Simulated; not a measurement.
Crystal: SrFeO3.

```
Sr Fe O
1.0
     3.82881    0.00000    0.00000
     0.00000    3.82881    0.00000
     0.00000    0.00000    3.82881
Sr Fe O
1 1 3
Direct
  0.00000 0.00000 0.00000
  0.50000 0.50000 0.50000
  0.50000 0.50000 0.00000
  0.50000 0.00000 0.50000
  0.00000 0.50000 0.50000
```

The cell is a database's computed one.

Base run:

```yaml
Program: an electronic-structure code
Functional: LDA
Potentials_or_basis: built-in PAW
Cutoff: "420 eV (not typed: the program's choice for these potentials)"
k_mesh: 5 × 5 × 5
Occupations: fermi-dirac, width 0.05 eV
Spin: collinear spin, ferromagnetic start
Starting_moments: "[0.0, 3.0, 0.0, 0.0, 0.0] μB"
```

Its results: band gap on the k mesh none (metal or under the smearing width); pressure -13.1 GPa; net moment 3.09 μB per cell; site moments Sr +0.01; Fe +2.39; O +0.13 μB.

After a change of settings the same cell gave: band gap on the k mesh none (metal or under the smearing width); pressure -7.1 GPa; net moment 3.10 μB per cell; site moments Sr +0.01; Fe +2.44; O +0.12 μB. Which change was it?
A. functional from LDA to RPBE
B. functional from LDA to PBEsol
C. functional from LDA to PBE

B.

PBEsol binds less tightly than LDA, so the same cell stands under more pressure.

Caveats: a cell with one magnetic atom can't hold antiferromagnetic order, which such compounds often take; semilocal functionals often make such compounds metallic where correlation or magnetic order opens a gap, which also shifts bond lengths; the PAW data sets come from PBE, with cores solved anew for the run's functional, which leaves a small shift of forces and pressure.

Wall times with 5 atoms in the input: PBE band structure, 5.9 s; PBEsol band structure, 6.1 s; RPBE band structure, 6.3 s; LDA band structure, 8.5 s. They ran on 2 threads of Arm Neoverse V1. Launch command: `dft run input.yaml --threads 2 --pin off --max-ram 5632MiB --backend cpu --events-out ev --progress --plain --runs-dir out`. Each time covers all that its run computed. The hosts were shared, and the program was a development build.
